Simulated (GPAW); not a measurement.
# ZrC (P6_3/mmc) in GPAW: further runs

The runs below take ZrC through relaxation of cell and atoms, single point, with PBEsol+D4, LDA.

Program: GPAW 26.7.0. These are calculated values, not measurements. Logs are shortened: lines on timing, memory, paths and dates and some standing lists are left out, and cuts for length are marked. The log counts tension as positive stress, the text compression.

### Step 1. The crystal as given

It takes space group P6_3/mmc (No. 194, hexagonal). Conventional cell: a = 3.391 Å, b = 3.391 Å, c = 5.290 Å, α = 90.00°, β = 90.00°, γ = 120.00°. Zr (site symmetry -6m2) has 6 C at 2.36 Å as nearest neighbours. C (site symmetry -3m) has 6 Zr at 2.36 Å and 2 C at 2.65 Å as nearest neighbours.

The cell comes from a database or a generator and needn't be the stable form of this composition.

### Step 2. Relaxation of cell and atoms, PBEsol+D4

The input, run.py:

```python
from ase import Atoms
from ase.calculators.mixing import SumCalculator
from ase.filters import FrechetCellFilter
from ase.io import write
from ase.optimize import BFGS
from dftd4.ase import DFTD4
from gpaw import GPAW, PW, setup_paths

setup_paths.insert(0, '.')

atoms = Atoms(['Zr', 'Zr', 'C', 'C'],
              cell=[[3.3914762718, 0.0, 0.0],
                    [-1.6957381359, 2.9371046077, 0.0],
                    [0.0, 0.0, 5.290053]],
              scaled_positions=[[0.6666666667, 0.3333333333, 0.75],
                                [0.3333333333, 0.6666666667, 0.25],
                                [0.0, 0.0, 0.5],
                                [0.0, 0.0, 0.0]],
              pbc=True)

calc = GPAW(mode=PW(800),
            xc='PBEsol',
            kpts={'size': (6, 6, 4), 'gamma': True},
            occupations={'name': 'fermi-dirac', 'width': 0.05},
            nbands=31,
            convergence={'density': 1e-05, 'forces': 0.0001},
            maxiter=150,
            txt='gpaw.txt')
atoms.calc = SumCalculator([calc, DFTD4(method='pbesol')])
opt = BFGS(FrechetCellFilter(atoms), trajectory='relax.traj', logfile='-')
done = opt.run(fmax=0.02, steps=60)
calc.write('gs.gpw')
write('result.traj', atoms)
print('Converged:', done)
print('Cell:', atoms.cell.cellpar().round(4))
print('Volume:', round(atoms.get_volume(), 4))
print(atoms.get_scaled_positions().round(5))
```

Potentials or basis: PAW data sets generated in the run's folder for this functional, pw.

On the command line:

```sh
$ gpaw-setup -f PBEsol C Zr
$ OMP_NUM_THREADS=1 python run.py
```

gpaw.txt:

```text
__  _  _
 | _ |_)|_||  |
 |__||  | ||/\| - 26.7.0

Input parameters:
  mode=PW(ecut=800.0),
  convergence={'density': 1e-05, 'forces': 0.0001},
  kpts=MonkhorstPack(size=(6, 6, 4), gamma=True),
  maxiter=150,
  nbands=31,
  occupations=Occupations(name='fermi-dirac', width=0.05),
  xc=XC(name='PBEsol')

Diagonalizing LCAO Hamiltonian
Converting LCAO to pw mode

            Zr

       C Zr

       C

Atoms  # Å, Bohr magnetons
|   | symbol |         x |        y |        z |    initial magnetic moments |
|---|--------|-----------|----------|----------|-----------------------------|
| 0 |     Zr |  1.695738 | 0.979035 | 3.967540 | ( 0.0000,  0.0000,  0.0000) |
| 1 |     Zr | -0.000000 | 1.958070 | 1.322513 | ( 0.0000,  0.0000,  0.0000) |
| 2 |      C |  0.000000 | 0.000000 | 2.645027 | ( 0.0000,  0.0000,  0.0000) |
| 3 |      C |  0.000000 | 0.000000 | 0.000000 | ( 0.0000,  0.0000,  0.0000) |

Unit cell  # Å
| periodic |         x |        y |        z |  lengths |     angles |
|----------|-----------|----------|----------|----------|------------|
|      yes |  3.391476 | 0.000000 | 0.000000 | 3.391476 |  90.000000 |
|      yes | -1.695738 | 2.937105 | 0.000000 | 3.391476 |  90.000000 |
|      yes |  0.000000 | 0.000000 | 5.290053 | 5.290053 | 120.000000 |

Number of symmetries: 12
Symmetry operations  # r_c * U_cc + t_c -> r_c
|    | kind |            matrix            |
|----|------|------------------------------|
|  0 |  σ   |  1, 1, 0,  0,-1, 0,  0, 0, 1 |
|  1 |  S6  |  1, 1, 0, -1, 0, 0,  0, 0,-1 |
|  2 |  E   |  1, 0, 0,  0, 1, 0,  0, 0, 1 |
|  3 |  C2  |  1, 0, 0, -1,-1, 0,  0, 0,-1 |
|  4 |  C2  |  0, 1, 0,  1, 0, 0,  0, 0,-1 |
|  5 |  C3  |  0, 1, 0, -1,-1, 0,  0, 0, 1 |
|  6 |  S6  |  0,-1, 0,  1, 1, 0,  0, 0,-1 |
|  7 |  σ   |  0,-1, 0, -1, 0, 0,  0, 0, 1 |
|  8 |  σ   | -1, 0, 0,  1, 1, 0,  0, 0, 1 |
|  9 |  i   | -1, 0, 0,  0,-1, 0,  0, 0,-1 |
| 10 |  C3  | -1,-1, 0,  1, 0, 0,  0, 0, 1 |
| 11 |  C2  | -1,-1, 0,  0, 1, 0,  0, 0,-1 |

BZ-sampling:
  Number of BZ points: 144
  Number of IBZ points: 24

  Monkhorst-Pack size: [6, 6, 4]
  Monkhorst-Pack shift: [0.08333333333333333, 0.08333333333333333, 0.125]

K-points  # in reciprocal-cell coordinates
|     |                                coordinates |     weight |
|-----|--------------------------------------------|------------|
|   0 | (  0.00000000,   0.00000000,   0.00000000) | 0.00694444 |
|   1 | (  0.00000000,   0.00000000,   0.25000000) | 0.01388889 |
|   2 | (  0.00000000,   0.00000000,   0.50000000) | 0.00694444 |
|   3 | (  0.16666667,   0.00000000,  -0.25000000) | 0.04166667 |
|   4 | (  0.16666667,   0.00000000,   0.00000000) | 0.04166667 |
|   5 | (  0.16666667,   0.00000000,   0.25000000) | 0.04166667 |
|   6 | (  0.16666667,   0.00000000,   0.50000000) | 0.04166667 |
|   7 | (  0.33333333,  -0.16666667,   0.00000000) | 0.04166667 |
|   8 | (  0.33333333,  -0.16666667,   0.25000000) | 0.08333333 |
|   9 | (  0.33333333,  -0.16666667,   0.50000000) | 0.04166667 |
| ... |                                            |            |
[... 179 lines left out ...]
Forces  # eV/Ang
|        x |        y |        z |
|----------|----------|----------|
| -0.00000 |  0.00000 |  0.00000 |  # Zr   0
|  0.00000 | -0.00000 | -0.00000 |  # Zr   1
|  0.00000 |  0.00000 |  0.00000 |  # C    2
|  0.00000 |  0.00000 |  0.00000 |  # C    3

Diagonalizing LCAO Hamiltonian
Converting LCAO to pw mode

            Zr

       C Zr

       C

Atoms  # Å, Bohr magnetons
|   | symbol |         x |        y |        z |    initial magnetic moments |
|---|--------|-----------|----------|----------|-----------------------------|
| 0 |     Zr |  1.690022 | 0.975734 | 3.957711 | ( 0.0000,  0.0000,  0.0000) |
| 1 |     Zr | -0.000000 | 1.951469 | 1.319237 | ( 0.0000,  0.0000,  0.0000) |
| 2 |      C |  0.000000 | 0.000000 | 2.638474 | ( 0.0000,  0.0000,  0.0000) |
| 3 |      C |  0.000000 | 0.000000 | 0.000000 | ( 0.0000,  0.0000,  0.0000) |
[... 203 lines left out ...]
|         21 |        13.827 |     0.000 |
|         22 |        14.963 |     0.000 |
|        ... |               |           |
|         30 |        24.301 |     0.000 |

No gap
No difference between direct/indirect transitions

Stress tensor  # eV/Ang^3
|        x |         y |         z |
|----------|-----------|-----------|
| 0.048131 |  0.000000 |  0.000000 |
| 0.000000 |  0.048131 | -0.000000 |
| 0.000000 | -0.000000 |  0.031154 |

Forces  # eV/Ang
|        x |        y |        z |
|----------|----------|----------|
| -0.00000 |  0.00000 | -0.00000 |  # Zr   0
|  0.00000 | -0.00000 |  0.00000 |  # Zr   1
|  0.00000 |  0.00000 |  0.00000 |  # C    2
|  0.00000 | -0.00000 |  0.00000 |  # C    3

Interpolating wave functions to new cell

            Zr

       C Zr

       C

Atoms  # Å, Bohr magnetons
|   | symbol |         x |         y |        z |    initial magnetic moments |
|---|--------|-----------|-----------|----------|-----------------------------|
| 0 |     Zr |  1.664077 |  0.960755 | 3.914854 | ( 0.0000,  0.0000,  0.0000) |
| 1 |     Zr |  0.000000 |  1.921511 | 1.304952 | ( 0.0000,  0.0000,  0.0000) |
| 2 |      C | -0.000000 |  0.000000 | 2.609903 | ( 0.0000,  0.0000,  0.0000) |
| 3 |      C | -0.000000 | -0.000000 | 0.000000 | ( 0.0000,  0.0000,  0.0000) |

Unit cell  # Å
| periodic |         x |         y |         z |  lengths |     angles |
|----------|-----------|-----------|-----------|----------|------------|
|      yes |  3.328154 | -0.000000 | -0.000000 | 3.328154 |  90.000000 |
|      yes | -1.664077 |  2.882266 |  0.000000 | 3.328154 |  90.000000 |
|      yes | -0.000000 |  0.000000 |  5.219805 | 5.219805 | 120.000002 |
[... 222 lines left out ...]
       C Zr

       C

Atoms  # Å, Bohr magnetons
|   | symbol |         x |         y |        z |    initial magnetic moments |
|---|--------|-----------|-----------|----------|-----------------------------|
| 0 |     Zr |  1.665114 |  0.961354 | 3.918406 | ( 0.0000,  0.0000,  0.0000) |
| 1 |     Zr |  0.000000 |  1.922708 | 1.306135 | ( 0.0000,  0.0000,  0.0000) |
| 2 |      C | -0.000000 |  0.000000 | 2.612271 | ( 0.0000,  0.0000,  0.0000) |
| 3 |      C |  0.000000 | -0.000000 | 0.000000 | ( 0.0000,  0.0000,  0.0000) |

Unit cell  # Å
| periodic |         x |         y |         z |  lengths |     angles |
|----------|-----------|-----------|-----------|----------|------------|
|      yes |  3.330229 | -0.000000 | -0.000000 | 3.330229 |  90.000000 |
|      yes | -1.665114 |  2.884063 |  0.000000 | 3.330229 |  90.000000 |
|      yes | -0.000000 |  0.000000 |  5.224541 | 5.224541 | 120.000002 |
[... 143 lines left out ...]
SCF iterations
|iter     | |      energy | eigst |  dens |force |
|---------|-|-------------|-------|-------|------|
|iter:   1| |  -38.336404 | -2.95 |       |      |
|iter:   2| |  -38.336370 | -4.79 | -2.99 |      |
|iter:   3| |  -38.336177c| -4.92 | -3.03 |      |
|iter:   4| |  -38.336184c| -6.30 | -3.87 |      |
|iter:   5| |  -38.336181c| -7.20 | -4.28 |      |
|iter:   6| |  -38.336185c| -7.84c| -4.35 |      |
|iter:   7| |  -38.336185c| -8.91c| -5.32c|      |
|iter:   8| |  -38.336185c| -9.28c| -5.70c|-3.53 |
|iter:   9| |  -38.336185c| -9.58c| -5.79c|-3.73 |
|iter:  10| |  -38.336185c|-10.68c| -6.85c|-5.49c|

Converged in 10 steps
Energy contributions relative to reference atoms: (reference = -197721.625692)

Energy contributions:
  Kinetic:          29.551864
  Coulomb:         -31.769084
  Zero:              0.747486
  External:          0.000000
  Xc:              -36.861833
  Entropy:          -0.009235
  Spinorbit:         0.000000
  ----------------------------
  Free energy:     -38.340803
  Extrapolated:    -38.336185
[... 211 lines left out ...]
SCF iterations
|iter     | |      energy | eigst |  dens |force |
|---------|-|-------------|-------|-------|------|
|iter:   1| |  -38.337249 | -3.19 |       |      |
|iter:   2| |  -38.337243 | -4.97 | -3.26 |      |
|iter:   3| |  -38.337196c| -5.50 | -3.30 |      |
|iter:   4| |  -38.337199c| -7.00 | -4.08 |      |
|iter:   5| |  -38.337197c| -7.72c| -4.42 |      |
|iter:   6| |  -38.337199c| -8.37c| -4.59 |      |
|iter:   7| |  -38.337199c| -8.90c| -5.42c|      |
|iter:   8| |  -38.337199c| -9.27c| -5.58c|-3.51 |
|iter:   9| |  -38.337199c| -9.86c| -6.01c|-4.20c|

Converged in 9 steps
Energy contributions relative to reference atoms: (reference = -197721.625692)

Energy contributions:
  Kinetic:          29.287458
  Coulomb:         -31.560835
  Zero:              0.747203
  External:          0.000000
  Xc:              -36.806450
  Entropy:          -0.009151
  Spinorbit:         0.000000
  ----------------------------
  Free energy:     -38.341775
  Extrapolated:    -38.337199
[... 449 lines left out ...]
SCF iterations
|iter     | |      energy | eigst |  dens |force |
|---------|-|-------------|-------|-------|------|
|iter:   1| |  -38.338964 | -2.46 |       |      |
|iter:   2| |  -38.338977 | -4.80 | -3.07 |      |
|iter:   3| |  -38.338942c| -5.22 | -3.10 |      |
|iter:   4| |  -38.338927c| -6.26 | -3.74 |      |
|iter:   5| |  -38.338935c| -6.82 | -3.99 |      |
|iter:   6| |  -38.338933c| -7.90c| -4.27 |      |
|iter:   7| |  -38.338933c| -8.26c| -5.03c|      |
|iter:   8| |  -38.338933c| -8.52c| -5.28c|-3.33 |
|iter:   9| |  -38.338933c| -9.35c| -6.08c|-4.98c|

Converged in 9 steps
Energy contributions relative to reference atoms: (reference = -197721.625692)

Energy contributions:
  Kinetic:          29.030938
  Coulomb:         -31.357234
  Zero:              0.746556
  External:          0.000000
  Xc:              -36.754776
  Entropy:          -0.008833
  Spinorbit:         0.000000
  ----------------------------
  Free energy:     -38.343349
  Extrapolated:    -38.338933
[... 275 lines left out ...]
Forces  # eV/Ang
|        x |        y |        z |
|----------|----------|----------|
| -0.00000 |  0.00000 | -0.00002 |  # Zr   0
|  0.00000 | -0.00000 |  0.00002 |  # Zr   1
| -0.00000 | -0.00000 |  0.00000 |  # C    2
|  0.00000 |  0.00000 |  0.00000 |  # C    3

# Writing to gs.gpw (mode='')
```

Wall time 4.3 min (1 thread of Intel Xeon 6975P-C (Granite Rapids), shared host); peak memory 0.41 GiB.

What came out:

```yaml
Free_energy: -38.9348 eV
Relaxed_volume: 12.56 Å³/atom
Relaxed_cell: a = 3.322 Å, b = 3.322 Å, c = 5.254 Å, α = 90.00°, β = 90.00°, γ = 120.00°
Space_group_after_relaxing_to_0.05_Å: P6_3/mmc (No. 194)
Energy_gained_by_relaxing: 21.7 meV/atom
Ionic_steps: 8
Pressure_after_relaxing: -0.1 GPa
Band_gap_on_the_k_mesh: none (metal or under the smearing width)
Dispersion_energy_per_atom: -0.148 eV
```

Step by step:
```csv
step,energy change (eV),largest force (eV/Å),pressure (GPa),volume (Å³)
1,0.0000,0.0000,-10.48,52.69
2,-0.0290,0.0000,-8.65,52.21
3,-0.0844,0.0000,0.62,50.07
4,-0.0850,0.0000,0.10,50.18
5,-0.0854,0.0000,-0.13,50.23
6,-0.0863,0.0000,-0.47,50.30
7,-0.0866,0.0000,-0.35,50.28
8,-0.0866,0.0000,-0.09,50.23
```

Final structure:
```
Zr C
1.0
     3.32244    0.00000    0.00000
    -1.66122    2.87732    0.00000
     0.00000    0.00000    5.25388
Zr C
2 2
Cartesian
  1.6612 0.9591 3.9404
  0.0000 1.9182 1.3135
  0.0000 0.0000 2.6269
  0.0000 0.0000 0.0000
```

Caveat: the real-space grid changes only in steps as the cell moves; pairwise dispersion overbinds metals, which lowers pressure and volume.

### Step 3. Single point, LDA

The input, run.py:

```python
from ase import Atoms
from ase.dft.bandgap import bandgap
from ase.io import write
from ase.units import GPa
from gpaw import GPAW, PW

atoms = Atoms(['Zr', 'Zr', 'C', 'C'],
              cell=[[3.3914762718, 0.0, 0.0],
                    [-1.6957381359, 2.9371046077, 0.0],
                    [0.0, 0.0, 5.290053]],
              scaled_positions=[[0.6666666667, 0.3333333333, 0.75],
                                [0.3333333333, 0.6666666667, 0.25],
                                [0.0, 0.0, 0.5],
                                [0.0, 0.0, 0.0]],
              pbc=True)

calc = GPAW(mode=PW(600),
            xc='LDA',
            kpts={'size': (7, 7, 4), 'gamma': True},
            occupations={'name': 'fermi-dirac', 'width': 0.05},
            nbands=31,
            maxiter=120,
            txt='gpaw.txt')
atoms.calc = calc
energy = atoms.get_potential_energy()
forces = atoms.get_forces()
stress = atoms.get_stress()
calc.write('gs.gpw')
write('result.traj', atoms)
print(f'Energy: {energy:.6f} eV')
print('Forces (eV/A):')
print(forces.round(4))
print('Stress (GPa):', (stress / GPa).round(3))
print('Fermi level:', round(calc.get_fermi_level(), 4), 'eV')
print(f'Gap: {bandgap(calc)[0]:.4f} eV, direct: {bandgap(calc, direct=True)[0]:.4f} eV')
```

Potentials or basis: the program's PAW data sets (release 1.2.1) made for this functional, pw.

On the command line:

```sh
$ OMP_NUM_THREADS=1 python run.py
```

gpaw.txt:

```text
__  _  _
 | _ |_)|_||  |
 |__||  | ||/\| - 26.7.0

Input parameters:
  mode=PW(ecut=600.0),
  kpts=MonkhorstPack(size=(7, 7, 4), gamma=True),
  maxiter=120,
  nbands=31,
  occupations=Occupations(name='fermi-dirac', width=0.05),
  xc=XC(name='LDA')

Diagonalizing LCAO Hamiltonian
Converting LCAO to pw mode

            Zr

       C Zr

       C

Atoms  # Å, Bohr magnetons
|   | symbol |         x |        y |        z |    initial magnetic moments |
|---|--------|-----------|----------|----------|-----------------------------|
| 0 |     Zr |  1.695738 | 0.979035 | 3.967540 | ( 0.0000,  0.0000,  0.0000) |
| 1 |     Zr | -0.000000 | 1.958070 | 1.322513 | ( 0.0000,  0.0000,  0.0000) |
| 2 |      C |  0.000000 | 0.000000 | 2.645027 | ( 0.0000,  0.0000,  0.0000) |
| 3 |      C |  0.000000 | 0.000000 | 0.000000 | ( 0.0000,  0.0000,  0.0000) |

Unit cell  # Å
| periodic |         x |        y |        z |  lengths |     angles |
|----------|-----------|----------|----------|----------|------------|
|      yes |  3.391476 | 0.000000 | 0.000000 | 3.391476 |  90.000000 |
|      yes | -1.695738 | 2.937105 | 0.000000 | 3.391476 |  90.000000 |
|      yes |  0.000000 | 0.000000 | 5.290053 | 5.290053 | 120.000000 |

Number of symmetries: 12
Symmetry operations  # r_c * U_cc + t_c -> r_c
|    | kind |            matrix            |
|----|------|------------------------------|
|  0 |  σ   |  1, 1, 0,  0,-1, 0,  0, 0, 1 |
|  1 |  S6  |  1, 1, 0, -1, 0, 0,  0, 0,-1 |
|  2 |  E   |  1, 0, 0,  0, 1, 0,  0, 0, 1 |
|  3 |  C2  |  1, 0, 0, -1,-1, 0,  0, 0,-1 |
|  4 |  C2  |  0, 1, 0,  1, 0, 0,  0, 0,-1 |
|  5 |  C3  |  0, 1, 0, -1,-1, 0,  0, 0, 1 |
|  6 |  S6  |  0,-1, 0,  1, 1, 0,  0, 0,-1 |
|  7 |  σ   |  0,-1, 0, -1, 0, 0,  0, 0, 1 |
|  8 |  σ   | -1, 0, 0,  1, 1, 0,  0, 0, 1 |
|  9 |  i   | -1, 0, 0,  0,-1, 0,  0, 0,-1 |
| 10 |  C3  | -1,-1, 0,  1, 0, 0,  0, 0, 1 |
| 11 |  C2  | -1,-1, 0,  0, 1, 0,  0, 0,-1 |

BZ-sampling:
  Number of BZ points: 196
  Number of IBZ points: 28

  Monkhorst-Pack size: [7, 7, 4]
  Monkhorst-Pack shift: [0.0, 0.0, 0.125]

K-points  # in reciprocal-cell coordinates
|     |                                coordinates |     weight |
|-----|--------------------------------------------|------------|
|   0 | (  0.00000000,   0.00000000,   0.00000000) | 0.00510204 |
|   1 | (  0.00000000,   0.00000000,   0.25000000) | 0.01020408 |
|   2 | (  0.00000000,   0.00000000,   0.50000000) | 0.00510204 |
|   3 | (  0.14285714,   0.00000000,  -0.25000000) | 0.03061224 |
[... 60 lines left out ...]
    Z:       6.0
    valence: 4
    core:    2
    charge:  0.0  # [|e|]
    compensation charges:
      type: gauss
      rc: 0.20  # [Å]
      lmax: 2
    cutoffs:
      filter: 1.14  # [Å]
      core: 1.14  # [Å]
    projectors
    | kind |    occ | energy [eV] | rcut [Å] |
    |------|--------|-------------|----------|
    |   2s |  2.000 |     -13.639 |    0.635 |
    |   2p |  2.000 |      -5.414 |    0.635 |
    |    s |        |      13.573 |    0.635 |
    |    p |        |      21.797 |    0.635 |
    |    d |        |       0.000 |    0.635 |

    Using partial waves for C as LCAO basis

Reference energy: -197610.730467  # eV

eigensolver:
  PPCG
  Converge bands: occupied
  niter=2

density mixing:
  MSR1-Mixer
  Pratt-step length: 0.05
  Maximum mixing coefficient: 0.75
  Old densities: 10
  SVD Regularization: 0.005
  Good broyden scale: 1.0
  Trust region scale: 1.0
  Backstep threshold: 4.0
  History deletion threshold: 6.0
  Fourier metric: weight=20.0, sigma=0.015

occupation numbers:
  Fermi-Dirac:
    width: 0.0500  # eV

poisson solver:
  ecut: 4800.0  # eV

xc functional:
  name: None

convergence criteria:
- Maximum [total energy] change in last 3 cyles: 0.0005 eV / valence electron
- Maximum integral of absolute [dens]ity change: 0.0001 electrons / valence electron
- Maximum integral of absolute [eigenst]ate change: 4e-08 eV^2 / valence electron
maximum number of iterations: 120

SCF iterations
|iter     | |      energy | eigst |  dens |
|---------|-|-------------|-------|-------|
|iter:   1| |  -43.148315 | +0.12 |       |
|iter:   2| |  -41.951025 | -1.38 | -0.82 |
|iter:   3| |  -39.750343 | -1.01 | -0.90 |
|iter:   4| |  -39.741146 | -2.90 | -1.60 |
|iter:   5| |  -39.741622c| -3.23 | -1.81 |
|iter:   6| |  -39.741644c| -4.61 | -2.83 |
|iter:   7| |  -39.741657c| -5.80 | -3.41 |
|iter:   8| |  -39.741656c| -6.85 | -3.91 |
|iter:   9| |  -39.741656c| -7.68c| -4.11c|

Converged in 9 steps
Energy contributions relative to reference atoms: (reference = -197610.730467)

Energy contributions:
  Kinetic:          16.435375
  Coulomb:         -21.204902
  Zero:              0.725239
  External:          0.000000
  Xc:              -35.695596
  Entropy:          -0.003544
  Spinorbit:         0.000000
  ----------------------------
  Free energy:     -39.743428
  Extrapolated:    -39.741656

dipole moment: (-6.743622, -11.680296, -10.518757)  # |e|*Ang

Fermi level: 10.289
Eigenvalues  # (at kpt = [0.000, 0.000, 0.000])
| band index |      eig [eV] | occ [0-2] |
|------------|---------------|-----------|
|          0 |       -37.905 |     2.000 |
|        ... |               |           |
|          7 |       -15.620 |     2.000 |
|          8 |        -1.344 |     2.000 |
|          9 |         2.383 |     2.000 |
|         10 |         4.442 |     2.000 |
|         11 |         7.514 |     2.000 |
|         12 |         7.514 |     2.000 |
[... 8 lines left out ...]
|         21 |        13.519 |     0.000 |
|         22 |        14.704 |     0.000 |
|        ... |               |           |
|         30 |        23.956 |     0.000 |

No gap
No difference between direct/indirect transitions

Forces  # eV/Ang
|        x |        y |        z |
|----------|----------|----------|
| -0.00000 | -0.00000 | -0.00003 |  # Zr   0
|  0.00000 |  0.00000 |  0.00003 |  # Zr   1
|  0.00000 |  0.00000 |  0.00000 |  # C    2
| -0.00000 | -0.00000 |  0.00000 |  # C    3

Stress tensor  # eV/Ang^3
|        x |        y |        z |
|----------|----------|----------|
| 0.089576 | 0.000000 | 0.000000 |
| 0.000000 | 0.089576 | 0.000000 |
| 0.000000 | 0.000000 | 0.065645 |

# Writing to gs.gpw (mode='')
```

Wall time 27 s (1 thread of Arm Neoverse V1, shared host); peak memory 0.18 GiB.

What came out:

```
Free energy            : -39.7434 eV
Pressure               : -13.1 GPa
Band gap on the k mesh : none (metal or under the smearing width)
```

Levels at points of the mesh, in eV from the Fermi level:
| k point | band 13 | band 14 | band 15 | band 16 | band 17 | band 18 | band 19 | band 20 |
| --- | --- | --- | --- | --- | --- | --- | --- | --- |
| (0.00, 0.00, 0.00) | -2.77 | -1.06 | -1.06 | 0.94 | 1.24 | 1.24 | 1.64 | 1.64 |
| (0.00, 0.00, 0.50) | -2.39 | -2.39 | -2.39 | -2.39 | 3.38 | 3.38 | 3.38 | 3.38 |

Caveat: the cutoff is short for stress and forces, so pressures can be off by a GPa or more.
